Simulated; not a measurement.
# K2OsCl6 (database structure): how the settings move a single-point run

Aim: see which settings change the result for K2OsCl6 (database structure), by how much, and at what cost.

Program: an electronic-structure code. Level of theory: reference: DFT PBE, plane waves, PAW, scalar-relativistic, no spin polarisation. These are calculated values, not measurements.

## Step 1: The structure to begin with

Symmetry: Fm-3m, No. 225, cubic system. Conventional cell: a = 9.867 Å, b = 9.867 Å, c = 9.867 Å, α = 90.00°, β = 90.00°, γ = 90.00°. K (site symmetry -43m) has 12 Cl at 3.49 Å as nearest neighbours. Os (site symmetry m-3m) is surrounded by 6 Cl at 2.40 Å. Cl (site symmetry 4mm) is surrounded by 1 Os at 2.40 Å.

Structure file:

```
CELL_PARAMETERS angstrom
0.00000 4.93363 4.93363
4.93363 0.00000 4.93363
4.93363 4.93363 0.00000
ATOMIC_POSITIONS crystal
K 0.25000 0.25000 0.25000
K 0.75000 0.75000 0.75000
Os 0.00000 0.00000 0.00000
Cl 0.75700 0.24300 0.24300
Cl 0.24300 0.75700 0.24300
Cl 0.24300 0.75700 0.75700
Cl 0.75700 0.24300 0.75700
Cl 0.24300 0.24300 0.75700
Cl 0.75700 0.75700 0.24300
```

## Step 2: The reference run

input.yaml

```yaml
crystal:
  lattice:
    - [0.0, 4.933633, 4.933633]
    - [4.933633, 0.0, 4.933633]
    - [4.933633, 4.933633, 0.0]
  atoms:
    - { symbol: K, position: [0.25, 0.25, 0.25] }
    - { symbol: K, position: [0.75, 0.75, 0.75] }
    - { symbol: Os, position: [0.0, 0.0, 0.0] }
    - { symbol: Cl, position: [0.757, 0.243, 0.243] }
    - { symbol: Cl, position: [0.243, 0.757, 0.243] }
    - { symbol: Cl, position: [0.243, 0.757, 0.757] }
    - { symbol: Cl, position: [0.757, 0.243, 0.757] }
    - { symbol: Cl, position: [0.243, 0.243, 0.757] }
    - { symbol: Cl, position: [0.757, 0.757, 0.243] }
  symmetry: { tolerance: 0.0003 }
kpoints:
  mp_grid: { grid: [3, 3, 3], shift: [0, 0, 0] }
magnetization:
  spin_polarized: false
scf:
  occupations: { method: fermi_dirac }
hamiltonian:
  pseudopotentials: { kind: paw }
  xc: pbe
basis:
  ecutwfc: 420
output:
  forces: true
  stress: true
  eigenvalues: true
  write_density: true
  write_potential: true
  elf: true
  volumetric_format: npy
```

Command:

```bash
dft run input.yaml --threads 1 --pin off --max-ram 2560MiB --backend cpu --events-out ev --progress --plain --runs-dir out
```

The log of the run (excerpt; [...] marks lines left out):

```text
Warning: RAYON_NUM_THREADS=1 ignored (pool sized by the plan → 1); use --threads N
[...]
Pseudopotentials: kind: paw
Pseudopotential: K, paw, valence charge 9, recommended cutoff 420 eV (normal), K.paw
Pseudopotential: Os, paw, valence charge 16, recommended cutoff 420 eV (normal), Os.paw
Pseudopotential: Cl, paw, valence charge 7, recommended cutoff 420 eV (normal), Cl.paw
Functional definition: PBE
[...]
Crystal: 9 atoms, lattice volume = 240.177 Å³
Basis set: ecut = 420 eV, 4645 PW (Γ), exchange–correlation on 96×96×96 points (8 copies of the dense FFT grid, shifted against one another)
Bands: 47, of which v1, the nominal top of the filled ones, is band 38 counted from 1 (37 counted from 0)
Symmetry: 48 space group operations
Space group: Fm-3m (ITA 225), of the structure as read, at distance tolerance 1.9e-3 Å
k-points: 4 of 27
[...]
SCF iter   1: F=—  HF=-20947.368891 eV  |F-HF|=—  |Δ(HF+E_count)|=         —  Δρ=1.21e-3  dr2=3.88e-3  ethr=1.77e-3  ⟨swp⟩=8.0  Hψ=796  notcnv=0  defer=3
[...]
SCF iter   8: F=-20947.371898 eV  HF=-20947.371898 eV  |F-HF|=9.28e-10  |Δ(HF+E_count)|=   7.07e-8  Δρ=1.50e-6  dr2=4.56e-9  ethr=1.32e-10  ⟨swp⟩=14.2  Hψ=1407  notcnv=0
[...]
SCF converged after 8 iterations
Free energy (F): -20947.371898 eV
[...]
E sigma→0 (E₀):  -20947.227946 eV
Entropy (-TS):   -0.287905 eV (-31.989 meV/atom)
Fermi energy:    3.947807 eV
[...]
--- Forces (eV/Å), atoms counted from 1 ---
  atom   1  K      0.00000000     0.00000000     0.00000000
  atom   2  K      0.00000000    -0.00000000    -0.00000000
  atom   3  Os    -0.00000000     0.00000000    -0.00000000
  atom   4  Cl    -0.75301472     0.00000000     0.00000000
  atom   5  Cl     0.00000000    -0.75301472    -0.00000000
  atom   6  Cl     0.75301472    -0.00000000    -0.00000000
  atom   7  Cl    -0.00000000     0.75301472     0.00000000
  atom   8  Cl    -0.00000000    -0.00000000    -0.75301472
[...]
--- Stress (GPa, compression-positive) ---
       -1.736424      -0.000000      -0.000000
       -0.000000      -1.736424       0.000000
       -0.000000       0.000000      -1.736424
  P = ⅓ Tr σ = -1.7364 GPa (-17.364 kbar)
--- Band table (eV) ---
[...]
```

It took 4.7 s on 1 thread of Intel Xeon Platinum 8488C (Sapphire Rapids), shared host; peak memory 0.49 GiB.

## Step 3: Variant: mixing.algorithm msr1, mixing.beta 0.3, mixing.ndim 8, pseudopotentials.source jth

Changes to input.yaml since step 2:

```diff
@@ -22,4 +22,5 @@
   occupations: { method: fermi_dirac }
+  mixing: { algorithm: msr1, beta: 0.3, ndim: 8 }
 hamiltonian:
-  pseudopotentials: { kind: paw }
+  pseudopotentials: { kind: paw, source: jth }
   xc: pbe
@@ -31,5 +32 @@
   eigenvalues: true
-  write_density: true
-  write_potential: true
-  elf: true
-  volumetric_format: npy
```

Command:

```bash
dft run input.yaml --threads 1 --pin off --max-ram 2560MiB --backend cpu --events-out ev --progress --plain --runs-dir out
```

The log of the run (excerpt; [...] marks lines left out):

```text
Warning: basis.ecutwfc = 420 eV is below the records' recommended 930 eV, and the density's cutoff is lower with it unless basis.ecutrho_ratio is high enough to keep the records' density cutoff: compare with a run at a higher cutoff
Warning: <dir> the checks of this K dataset prove no rule for summing its radial tables, as where they were carried onto another mesh than they were made on, and Gregory's rule is taken, under which a leading mesh point left out moves its sums only by what lay on the interval it spanned. [...]
Warning: <dir> the checks of this Os dataset prove no rule for summing its radial tables, as where they were carried onto another mesh than they were made on, and Gregory's rule is taken, under which a leading mesh point left out moves its sums only by what lay on the interval it spanned. [...]
Warning: <dir> the checks of this Cl dataset prove no rule for summing its radial tables, as where they were carried onto another mesh than they were made on, and Gregory's rule is taken, under which a leading mesh point left out moves its sums only by what lay on the interval it spanned. [...]
Warning: RAYON_NUM_THREADS=1 ignored (pool sized by the plan → 1); use --threads N
[...]
Pseudopotentials: kind: paw
Pseudopotential: K, paw, valence charge 9, recommended cutoff 690 eV (normal), K.paw
Pseudopotential: Os, paw, valence charge 8, recommended cutoff 600 eV (normal), Os.paw
[...]
Crystal: 9 atoms, lattice volume = 240.177 Å³
Basis set: ecut = 420 eV, 4645 PW (Γ), exchange–correlation on 96×96×96 points (8 copies of the dense FFT grid, shifted against one another)
Bands: 43, of which v1, the nominal top of the filled ones, is band 34 counted from 1 (33 counted from 0)
Symmetry: 48 space group operations
Space group: Fm-3m (ITA 225), of the structure as read, at distance tolerance 1.9e-3 Å
k-points: 4 of 27
[...]
SCF iter   1: F=—  HF=-19060.369058 eV  |F-HF|=—  |Δ(HF+E_count)|=         —  Δρ=7.65e-2  dr2=1.51e1  ethr=3.10e-3  ⟨swp⟩=13.8  Hψ=1368  notcnv=0  defer=1
[...]
SCF iter  11: F=-19054.108826 eV  HF=-19054.108825 eV  |F-HF|=5.71e-8  |Δ(HF+E_count)|=   1.65e-7  Δρ=3.82e-6  dr2=4.61e-8  ethr=1.47e-10  ⟨swp⟩=23.5  Hψ=1452  notcnv=0
[...]
SCF converged after 11 iterations
Free energy (F): -19054.108826 eV
[...]
E sigma→0 (E₀):  -19053.964921 eV
Entropy (-TS):   -0.287810 eV (-31.979 meV/atom)
Fermi energy:    3.587978 eV
[...]
--- Forces (eV/Å), atoms counted from 1 ---
  atom   1  K      0.00000000    -0.00000000    -0.00000000
  atom   2  K      0.00000000    -0.00000000    -0.00000000
  atom   3  Os     0.00000000     0.00000000    -0.00000000
  atom   4  Cl    -0.70986675    -0.00000000     0.00000000
  atom   5  Cl    -0.00000000    -0.70986675     0.00000000
  atom   6  Cl     0.70986675     0.00000000    -0.00000000
  atom   7  Cl    -0.00000000     0.70986675    -0.00000000
  atom   8  Cl     0.00000000    -0.00000000    -0.70986675
[...]
--- Stress (GPa, compression-positive) ---
       -1.569059       0.000000      -0.000000
       -0.000000      -1.569059       0.000000
       -0.000000      -0.000000      -1.569059
  P = ⅓ Tr σ = -1.5691 GPa (-15.691 kbar)
--- Band table (eV) ---
[...]
```

Run time: 3.6 s. Hardware: 1 thread of Intel Xeon Platinum 8488C (Sapphire Rapids), shared host; peak memory 0.42 GiB.

Total energies don't compare across a change of potentials; the largest force goes from 0.75 to 0.71 eV/Å. The cutoff is far under what these potentials recommend, so these values carry a basis error that can be large.

## Step 4: Variant: ecutwfc 200 eV

Changes to input.yaml since step 2:

```diff
@@ -26,3 +26,3 @@
 basis:
-  ecutwfc: 420
+  ecutwfc: "200 eV"
 output:
@@ -31,5 +31 @@
   eigenvalues: true
-  write_density: true
-  write_potential: true
-  elf: true
-  volumetric_format: npy
```

Command:

```bash
dft run input.yaml --threads 1 --pin off --max-ram 2560MiB --backend cpu --events-out ev --progress --plain --runs-dir out
```

The log of the run (excerpt; [...] marks lines left out):

```text
Warning: basis.ecutwfc = 200 eV is below the records' recommended 420 eV, and the density's cutoff is lower with it unless basis.ecutrho_ratio is high enough to keep the records' density cutoff: compare with a run at a higher cutoff
Warning: RAYON_NUM_THREADS=1 ignored (pool sized by the plan → 1); use --threads N
[...]
Pseudopotentials: kind: paw
Pseudopotential: K, paw, valence charge 9, recommended cutoff 420 eV (normal), K.paw
Pseudopotential: Os, paw, valence charge 16, recommended cutoff 420 eV (normal), Os.paw
Pseudopotential: Cl, paw, valence charge 7, recommended cutoff 420 eV (normal), Cl.paw
Functional definition: PBE
[...]
Crystal: 9 atoms, lattice volume = 240.177 Å³
Basis set: ecut = 200 eV, 1471 PW (Γ), exchange–correlation on 72×72×72 points (8 copies of the dense FFT grid, shifted against one another)
Bands: 47, of which v1, the nominal top of the filled ones, is band 38 counted from 1 (37 counted from 0)
Symmetry: 48 space group operations
[...]
SCF iter   9: F=-20936.015288 eV  HF=-20936.015288 eV  |F-HF|=9.46e-11  |Δ(HF+E_count)|=   1.99e-7  Δρ=9.07e-7  dr2=2.49e-9  ethr=1.08e-10  ⟨swp⟩=2.5  Hψ=679  notcnv=0
[...]
SCF converged after 9 iterations
Free energy (F): -20936.015288 eV
[...]
E sigma→0 (E₀):  -20935.863455 eV
Entropy (-TS):   -0.303667 eV (-33.741 meV/atom)
Fermi energy:    3.939075 eV
[...]
--- Forces (eV/Å), atoms counted from 1 ---
  atom   1  K      0.00000000     0.00000000     0.00000000
  atom   2  K      0.00000000     0.00000000     0.00000000
  atom   3  Os     0.00000000    -0.00000000    -0.00000000
  atom   4  Cl    -1.00692226    -0.00000000     0.00000000
  atom   5  Cl     0.00000000    -1.00692226     0.00000000
  atom   6  Cl     1.00692226     0.00000000    -0.00000000
  atom   7  Cl    -0.00000000     1.00692226    -0.00000000
  atom   8  Cl     0.00000000    -0.00000000    -1.00692226
[...]
--- Stress (GPa, compression-positive) ---
       -1.983706       0.000000       0.000000
       -0.000000      -1.983706      -0.000000
       -0.000000       0.000000      -1.983706
  P = ⅓ Tr σ = -1.9837 GPa (-19.837 kbar)
--- Band table (eV) ---
[...]
```

Run time: 1.5 s. Hardware: 1 thread of Intel Xeon Platinum 8488C (Sapphire Rapids), shared host; peak memory 0.36 GiB.

Changing the cutoff moves the energy by +1.26 eV/atom, and the largest force goes from 0.75 to 1.01 eV/Å. The lower cutoff gives the higher energy: the smaller basis describes the state less well. The log warns that the cutoff is under what these potentials recommend, so the shift is basis error. The variant is not converged in its settings.

## Step 5: Changing settings: hubbard.sites [{species: Os, l: d, u_eff: 5.0}], hubbard.double_counting fll

Changes to input.yaml since step 2:

```diff
@@ -25,2 +25,3 @@
   xc: pbe
+  hubbard: { sites: [{ species: Os, l: d, u_eff: 5.0 }], double_counting: fll }
 basis:
```

Command:

```bash
dft run input.yaml --threads 1 --pin off --max-ram 2560MiB --backend cpu --events-out ev --progress --plain --runs-dir out
```

The log of the run (excerpt; [...] marks lines left out):

```text
Warning: RAYON_NUM_THREADS=1 ignored (pool sized by the plan → 1); use --threads N
K: projections on atomic orbitals take those of the free atom [Ne] 3s2 3p6 4s1, of charge +0.00 (hamiltonian.pseudopotentials.projection_atoms); the dataset's partial waves leave at most 2.3e-7 of an orbital's norm unspanned inside its sphere
Os: projections on atomic orbitals take those of the free atom [Kr 4d10 4f14] 5s2 5p6 5d6 6s2, of charge +0.00 (hamiltonian.pseudopotentials.projection_atoms); the dataset's partial waves leave at most 7.8e-5 of an orbital's norm unspanned inside its sphere
Cl: projections on atomic orbitals take those of the free atom [Ne] 3s2 3p5, of charge +0.00 (hamiltonian.pseudopotentials.projection_atoms); the dataset's partial waves leave at most 2.1e-7 of an orbital's norm unspanned inside its sphere
[...]
Pseudopotentials: kind: paw
[...]
SCF converged after 11 iterations
Free energy (F): -20942.524346 eV
[...]
E sigma→0 (E₀):  -20942.394829 eV
Entropy (-TS):   -0.259033 eV (-28.781 meV/atom)
Fermi energy:    3.260631 eV
[...]
--- Forces (eV/Å), atoms counted from 1 ---
  atom   1  K      0.00000000    -0.00000000    -0.00000000
  atom   2  K      0.00000000    -0.00000000    -0.00000000
  atom   3  Os    -0.00000000     0.00000000    -0.00000000
  atom   4  Cl    -0.60535483    -0.00000000     0.00000000
  atom   5  Cl     0.00000000    -0.60535483    -0.00000000
  atom   6  Cl     0.60535483    -0.00000000     0.00000000
  atom   7  Cl    -0.00000000     0.60535483    -0.00000000
  atom   8  Cl     0.00000000     0.00000000    -0.60535483
[...]
--- Stress (GPa, compression-positive) ---
       -1.548656       0.000000      -0.000000
        0.000000      -1.548656      -0.000000
        0.000000       0.000000      -1.548656
  P = ⅓ Tr σ = -1.5487 GPa (-15.487 kbar)
--- Band table (eV) ---
[...]
Occupation matrices written to <dir>
```

Wall time 5.7 s (1 thread of Intel Xeon Platinum 8488C (Sapphire Rapids), shared host); peak memory 0.51 GiB.

Changing the Hubbard U moves the energy by +538.6 meV/atom, and the largest force goes from 0.75 to 0.61 eV/Å. The U term adds an energy of its own, so the shift says nothing about which run is better. Cost: 11 SCF cycles against 8.

## Step 6: Changed: lower_state_search standard, dispersion d3bjatm

Changes to input.yaml since step 2:

```diff
@@ -22,2 +22,3 @@
   occupations: { method: fermi_dirac }
+  lower_state_search: standard
 hamiltonian:
@@ -25,2 +26,3 @@
   xc: pbe
+  dispersion: d3bjatm
 basis:
@@ -31,5 +33 @@
   eigenvalues: true
-  write_density: true
-  write_potential: true
-  elf: true
-  volumetric_format: npy
```

Command:

```bash
dft run input.yaml --threads 1 --pin off --max-ram 2560MiB --backend cpu --events-out ev --progress --plain --runs-dir out
```

The log of the run (excerpt; [...] marks lines left out):

```text
Warning: RAYON_NUM_THREADS=1 ignored (pool sized by the plan → 1); use --threads N
[...]
Pseudopotentials: kind: paw
Pseudopotential: K, paw, valence charge 9, recommended cutoff 420 eV (normal), K.paw
Pseudopotential: Os, paw, valence charge 16, recommended cutoff 420 eV (normal), Os.paw
Pseudopotential: Cl, paw, valence charge 7, recommended cutoff 420 eV (normal), Cl.paw
Functional definition: PBE
[...]
Crystal: 9 atoms, lattice volume = 240.177 Å³
Basis set: ecut = 420 eV, 4645 PW (Γ), exchange–correlation on 96×96×96 points (8 copies of the dense FFT grid, shifted against one another)
Bands: 47, of which v1, the nominal top of the filled ones, is band 38 counted from 1 (37 counted from 0)
Symmetry: 48 space group operations
Space group: Fm-3m (ITA 225), of the structure as read, at distance tolerance 1.9e-3 Å
k-points: 4 of 27
[...]
SCF converged after 8 iterations
Free energy (F): -20949.197917 eV
[...]
E sigma→0 (E₀):  -20949.053965 eV
Entropy (-TS):   -0.287905 eV (-31.989 meV/atom)
Fermi energy:    3.947807 eV
[...]
--- Forces (eV/Å), atoms counted from 1 ---
  atom   1  K      0.00000000    -0.00000000     0.00000000
  atom   2  K      0.00000000    -0.00000000     0.00000000
  atom   3  Os    -0.00000000     0.00000000     0.00000000
  atom   4  Cl    -0.74667692    -0.00000000     0.00000000
  atom   5  Cl    -0.00000000    -0.74667692    -0.00000000
  atom   6  Cl     0.74667692     0.00000000    -0.00000000
  atom   7  Cl    -0.00000000     0.74667692     0.00000000
  atom   8  Cl     0.00000000    -0.00000000    -0.74667692
[...]
--- Stress (GPa, compression-positive) ---
       -2.875226       0.000000       0.000000
       -0.000000      -2.875226       0.000000
       -0.000000       0.000000      -2.875226
  P = ⅓ Tr σ = -2.8752 GPa (-28.752 kbar)
--- Band table (eV) ---
[...]
```

Wall time 3.8 s (1 thread of Intel Xeon Platinum 8488C (Sapphire Rapids), shared host); peak memory 0.5 GiB.

The energy moves by -202.9 meV/atom, nearly all of it the dispersion term itself (-202.9 meV/atom); that offset belongs to the model and is no gain or loss of stability; the pressure goes from -1.7 to -2.9 GPa.

## Step 7: Side by side

```
                                                                                  run     ending                                          energy change  pressure (GPa)  gap (eV)  force (eV/Å)  cycles   time
                                                                            reference  converged                                                      0            -1.7      0.00          0.75       8  4.7 s
1: mixing.algorithm msr1, mixing.beta 0.3, mixing.ndim 8, pseudopotentials.source jth  converged                                         not comparable            -1.6      0.00          0.71      11  3.6 s
                                                                    2: ecutwfc 200 eV  converged                                          +1.26 eV/atom            -2.0      0.00          1.01       9  1.5 s
      3: hubbard.sites [{species: Os, l: d, u_eff: 5.0}], hubbard.double_counting fll  converged  +538.6 meV/atom (U changed: no physical gain or loss)            -1.5      0.00          0.61      11  5.7 s
                                   4: lower_state_search standard, dispersion d3bjatm  converged       -202.9 meV/atom (offset of the dispersion model)            -2.9      0.00          0.75       8  3.8 s
```

Times don't compare one to one where runs were asked for different outputs or read a saved state (see the inputs); cycles may leave out searches for a lower state.

Residual by cycle in the longest SCF loop of each run; runs are numbered as in the table. The quantity is the density residual dr2, in eV.

```
cycle  reference    run 1   run 2    run 3    run 4
    1    0.00388     15.1    1.78     13.4  0.00388
    2    0.00238      8.3   0.309     3.64  0.00238
    3    0.00146     1.04   0.115     1.09  0.00146
    4    0.00105    0.365   0.092    0.201  0.00105
    5     7.7e-5   0.0678  0.0279   0.0496   7.7e-5
    6     2.0e-5   0.0099  3.4e-4  0.00847   2.0e-5
    7     5.6e-7  0.00105  4.0e-6   8.9e-4   5.6e-7
    8     4.6e-9   1.8e-4  8.2e-8   6.8e-5   4.6e-9
    9          -   1.2e-5  2.5e-9   2.5e-6        -
   10          -   1.0e-6       -   4.0e-7        -
   11          -   4.6e-8       -   8.3e-9        -
```

What this shows: «ecutwfc 200 eV» moves the energy by +1.26 eV/atom. Runs 1 and 2 ran under the cutoff that the potentials recommend, as the log warns, so basis error is mixed into their values, and swamps them where the cutoff is far short. A changed U is a change of model: its shifts are not errors of convergence. The reference has no spin polarisation; with Os present, a magnetic state may lie lower.

The reference is no final answer either: its mesh is coarse for a cell with so small a gap or none.
